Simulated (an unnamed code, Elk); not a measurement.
Files that Elk wrote for LaHg, in atomic units. All numbers below come from DFT, PBE, all-electron APW+lo, Dirac cores, scalar-relativistic bands (Elk 11.2.3 with local patches).

```
CELL_PARAMETERS angstrom
3.83700 0.00000 0.00000
0.00000 3.83700 0.00000
0.00000 0.00000 3.83700
ATOMIC_POSITIONS crystal
La 0.50000 0.50000 0.50000
Hg 0.00000 0.00000 0.00000
```

The cell is COD entry 1523850, as deposited and not checked against the literature; nothing was relaxed.

Numerical set-up: a Γ-centred 9×9×9 k mesh, Fermi–Dirac smearing of 0.0272 eV, R·Kmax = 8 on the mean sphere radius, lmax = 10, no spin polarisation; local orbitals for empty d or f shells were added to the species files; the unnamed code's LAPW agrees with Elk's plain run of this crystal in finding no gap (where the two part, Elk's levels and gaps are left out).

LINENGY.OUT

```
Species : 1 (La), atom : 1
 APW functions :
  l = 0, energy derivative = 0 :   0.1500000000    
  l = 1, energy derivative = 0 :   0.1500000000    
  l = 2, energy derivative = 0 :   0.1500000000    
  l = 3, energy derivative = 0 :   0.1500000000    
  l = 4, energy derivative = 0 :   0.1500000000    
  l = 5, energy derivative = 0 :   0.1500000000    
  l = 6, energy derivative = 0 :   0.1500000000    
  l = 7, energy derivative = 0 :   0.1500000000    
  l = 8, energy derivative = 0 :   0.1500000000    
  l = 9, energy derivative = 0 :   0.1500000000    
  l = 10, energy derivative = 0 :   0.1500000000    
 local-orbital functions :
  l.o. = 1, l = 0, energy derivative = 0 :   0.1500000000    
  l.o. = 1, l = 0, energy derivative = 1 :   0.1500000000    
  l.o. = 2, l = 1, energy derivative = 0 :   0.1500000000    
  l.o. = 2, l = 1, energy derivative = 1 :   0.1500000000    
  l.o. = 3, l = 2, energy derivative = 0 :   0.1500000000    
  l.o. = 3, l = 2, energy derivative = 1 :   0.1500000000    
  l.o. = 4, l = 0, energy derivative = 0 :   0.1500000000    
  l.o. = 4, l = 0, energy derivative = 0 :  -0.9002284033    
  l.o. = 5, l = 1, energy derivative = 0 :   0.1500000000    
  l.o. = 5, l = 1, energy derivative = 0 :  -0.2689704526    
  l.o. = 6, l = 3, energy derivative = 0 :   0.5000000000    
  l.o. = 6, l = 3, energy derivative = 1 :   0.5000000000    
  l.o. = 7, l = 3, energy derivative = 0 :   0.5000000000    
  l.o. = 7, l = 3, energy derivative = 1 :   0.5000000000    
  l.o. = 7, l = 3, energy derivative = 2 :   0.5000000000    
Species : 2 (Hg), atom : 1
 APW functions :
  l = 0, energy derivative = 0 :   0.1500000000    
  l = 1, energy derivative = 0 :   0.1500000000    
  l = 2, energy derivative = 0 :   0.1500000000    
  l = 3, energy derivative = 0 :   0.1500000000    
  l = 4, energy derivative = 0 :   0.1500000000    
  l = 5, energy derivative = 0 :   0.1500000000    
  l = 6, energy derivative = 0 :   0.1500000000    
  l = 7, energy derivative = 0 :   0.1500000000    
  l = 8, energy derivative = 0 :   0.1500000000    
  l = 9, energy derivative = 0 :   0.1500000000    
  l = 10, energy derivative = 0 :   0.1500000000    
 local-orbital functions :
  l.o. = 1, l = 0, energy derivative = 0 :   0.1500000000    
  l.o. = 1, l = 0, energy derivative = 1 :   0.1500000000    
  l.o. = 2, l = 1, energy derivative = 0 :   0.1500000000    
  l.o. = 2, l = 1, energy derivative = 1 :   0.1500000000    
  l.o. = 3, l = 2, energy derivative = 0 :   0.1500000000    
  l.o. = 3, l = 2, energy derivative = 1 :   0.1500000000    
  l.o. = 4, l = 1, energy derivative = 0 :   0.1500000000    
  l.o. = 4, l = 1, energy derivative = 0 :   -2.038365331    
  l.o. = 5, l = 2, energy derivative = 0 :   0.1500000000    
  l.o. = 5, l = 2, energy derivative = 0 :   0.5649036562E-01
```

EVALCORE.OUT

```
Species :    1 (La), atom :    1
 n =  1, l =  0, k =  1 :   -1422.399461    
 n =  2, l =  0, k =  1 :   -225.8873298    
 n =  2, l =  1, k =  1 :   -212.9949061    
 n =  2, l =  1, k =  2 :   -197.8120442    
 n =  3, l =  0, k =  1 :   -47.88901763    
 n =  3, l =  1, k =  1 :   -42.45607799    
 n =  3, l =  1, k =  2 :   -39.49680669    
 n =  3, l =  2, k =  2 :   -29.98576314    
 n =  3, l =  2, k =  3 :   -29.35267747    
 n =  4, l =  0, k =  1 :   -9.241179275    
 n =  4, l =  1, k =  1 :   -7.242681109    
 n =  4, l =  1, k =  2 :   -6.613688808    
 n =  4, l =  2, k =  2 :   -3.339065593    
 n =  4, l =  2, k =  3 :   -3.229952178    
Species :    2 (Hg), atom :    1
 n =  1, l =  0, k =  1 :   -3051.626534    
 n =  2, l =  0, k =  1 :   -540.0833540    
 n =  2, l =  1, k =  1 :   -518.0683096    
 n =  2, l =  1, k =  2 :   -446.4749728    
 n =  3, l =  0, k =  1 :   -127.8573145    
 n =  3, l =  1, k =  1 :   -117.9639868    
 n =  3, l =  1, k =  2 :   -102.1048766    
 n =  3, l =  2, k =  2 :   -85.76950348    
 n =  3, l =  2, k =  3 :   -82.37216554    
 n =  4, l =  0, k =  1 :   -27.81156008    
 n =  4, l =  1, k =  1 :   -23.57290443    
 n =  4, l =  1, k =  2 :   -19.74344632    
 n =  4, l =  2, k =  2 :   -12.82778563    
 n =  4, l =  2, k =  3 :   -12.11391501    
 n =  4, l =  3, k =  3 :   -3.214832322    
 n =  4, l =  3, k =  4 :   -3.060629747    
 n =  5, l =  0, k =  1 :   -3.937639700
```

Q: The reference level, the Fermi level, lies at 0.30518 Ha. How far below it, in eV, is the 4p3/2 level of the first atom?

A: 188.27 eV.

Wall-clock times with 2 atoms in the input: unnamed code, 15 s on one thread of Intel Xeon 6975P-C (Granite Rapids). The times give a sense of scale. The hosts were shared with other jobs. The unnamed code was a development build.
